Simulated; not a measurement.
## CaTiO$_{3}$: input and output

input.yaml

```yaml
crystal:
  lattice:
    - [5.34061136, 0.0, 0.0]
    - [0.0, 5.40507744, 0.0]
    - [0.0, 0.0, -3.80450568]
  atoms:
    - { symbol: Ca, position: [0.0, 0.5, 0.0] }
    - { symbol: Ca, position: [0.5, 0.0, 0.0] }
    - { symbol: Ti, position: [0.0, 0.0, 0.5] }
    - { symbol: Ti, position: [0.5, 0.5, 0.5] }
    - { symbol: O, position: [0.0, 0.0, 0.0] }
    - { symbol: O, position: [0.5, 0.5, 0.0] }
    - { symbol: O, position: [0.25, 0.25, 0.5] }
    - { symbol: O, position: [0.75, 0.75, 0.5] }
    - { symbol: O, position: [0.25, 0.75, 0.5] }
    - { symbol: O, position: [0.75, 0.25, 0.5] }
  symmetry: { tolerance: 0.0003 }
kpoints:
  mp_grid: { grid: [5, 5, 7], shift: [0, 0, 0] }
  band_path:
    path:
      - [0.0, 0.0, 0.0]
      - [0.0, 1.0, 0.0]
      - [0.01185582, 1.0, 0.0]
      - [0.98814418, 0.0, 0.0]
      - [0.0, 0.0, 0.0]
      - [0.0, 0.0, -0.5]
      - [0.98814418, 0.0, -0.5]
      - [0.01185582, 1.0, -0.5]
      - [0.0, 1.0, -0.5]
      - [0.0, 1.0, 0.0]
      - [0.0, 0.0, 0.0]
    npoints: 6
magnetization:
  spin_polarized: false
scf:
  occupations: { method: fermi_dirac, width: 0.0114 }
  lower_state_search: "off"
  max_iter: 200
hamiltonian:
  pseudopotentials: { kind: paw }
  xc: r2scan
basis:
  ecutwfc: 500
  fft_grid_basis: typed
output:
  forces: true
  stress: true
  eigenvalues: true
  bader: true
  populations: true
  elf: true
  write_potential: true
  volumetric_format: npy
  dos:
    e_range: [-12, 8]
    de: 0.05
    projected: { site_lists: { Ca: [Ca], O: [O], Ti: [Ti] } }
checkpoint:
  read: saved_state
```

The run starts from an earlier solution of this cell. 

Parts of the output:

```
Pseudopotentials: kind: paw
Pseudopotential: Ca, paw, valence charge 10, recommended cutoff 500 eV (meta_gga), Ca.paw
Pseudopotential: Ti, paw, valence charge 12, recommended cutoff 500 eV (meta_gga), Ti.paw
Pseudopotential: O, paw, valence charge 6, recommended cutoff 500 eV (meta_gga), O.paw
Functional definition: r2SCAN
  exchange = r2scan_x(k0 = k0, k1 = k1, a1 = a1)
  correlation = r2scan_c
Crystal: 10 atoms, lattice volume = 109.822 Å³
Basis set: ecut = 500 eV, 2733 PW (Γ), exchange–correlation on 160×160×120 points (64 copies of the dense FFT grid, shifted against one another)
Bands: 50, of which v1, the nominal top of the filled ones, is band 40 counted from 1 (39 counted from 0)
Symmetry: 16 space group operations
Space group: Cmmm (ITA 65), of the structure as read, at distance tolerance 1.4e-3 Å
k-points: 36 of 175
Initial density: read from a saved state, or passed on in memory by an earlier SCF of this step, an earlier step, the calling program or the single point that the run made first
Functional: x = r2scan, c = r2scan; τ floored in thin density (d = 2e-4 eV/Å³)
SCF iter   1: F=-12081.7059 eV  Δρ=1.26e-3  dr2=2.16e-4  dr2_τ=6.67e-3
SCF iter   2: F=-12081.7063 eV  Δρ=6.66e-4  dr2=7.89e-5  dr2_τ=1.72e-4
SCF iter   3: F=-12081.7063 eV  Δρ=2.13e-4  dr2=3.31e-5  dr2_τ=1.00e-5
SCF iter   4: F=-12081.7063 eV  Δρ=4.33e-5  dr2=1.54e-6  dr2_τ=4.56e-7
SCF iter   5: F=-12081.7063 eV  Δρ=1.66e-5  dr2=1.20e-7  dr2_τ=7.27e-8
SCF iter   6: F=-12081.7063 eV  Δρ=9.98e-6  dr2=9.73e-8  dr2_τ=1.24e-8
Free energy (F): -12081.7063 eV
Harris-Foulkes:  -12081.7063 eV  (|F-HF|=8.26e-8)
Internal energy: -12081.7063 eV  (E = F + TS)
E sigma→0 (E₀):  -12081.7063 eV
Fermi energy:    10.8808 eV
--- Per-component energies (eV) ---
  E_band       = -584.2176
  E_kinetic    = 2176.4728
  E_local      = -4785.8075  (includes V_loc(G=0)·N_el)
  E_nonlocal   = 412.2662
  E_hartree    = 1765.0134
  E_xc         = -910.8029
  E_vxc        = -1303.2604  (∫ρ·V_xc dr)
  E_paw        = -4796.7462  (= ΣΔE_a)
  E_vpaw       = -696.9667  (= ΣTr[D̂ρ^β])
  E_aug_tail   = 0.0066  (compensation charges beyond the density's cutoff)
  E_vtau       = 83.0438  (kinetic-family band-sum trace: ∫τ·v_τ [+ j·A + Jᵃ·Aᵃ] dr)
  E_ewald      = -5940.9688
  E_core_change = -1.1399  (= ΣΔE_core)
  E_smearing   =  0.0000  (= −TS)
--- Stress (GPa, compression-positive) ---
       10.0255       0.0000       0.0000
        0.0000       7.3410       0.0000
        0.0000       0.0000       8.2382
  P = ⅓ Tr σ = 8.5349 GPa (85.349 kbar)
--- Bader charges: 10 sites ---
  site symbol  charge [e]  shift [e]
     0     Ca      1.6371     0.0001
     1     Ca      1.6371     0.0001
     2     Ti      2.3517     0.0053
     3     Ti      2.3517     0.0053
     4      O     -1.3306     0.0017
     5      O     -1.3306     0.0017
     6      O     -1.3291     0.0018
     7      O     -1.3291     0.0018
     8      O     -1.3291     0.0018
     9      O     -1.3291     0.0018
```

Origin: a database entry at a rescaled volume.

The run behind this (10 atoms in its input) took 78 s of wall time on one thread (processor not recorded). The program was a development build.
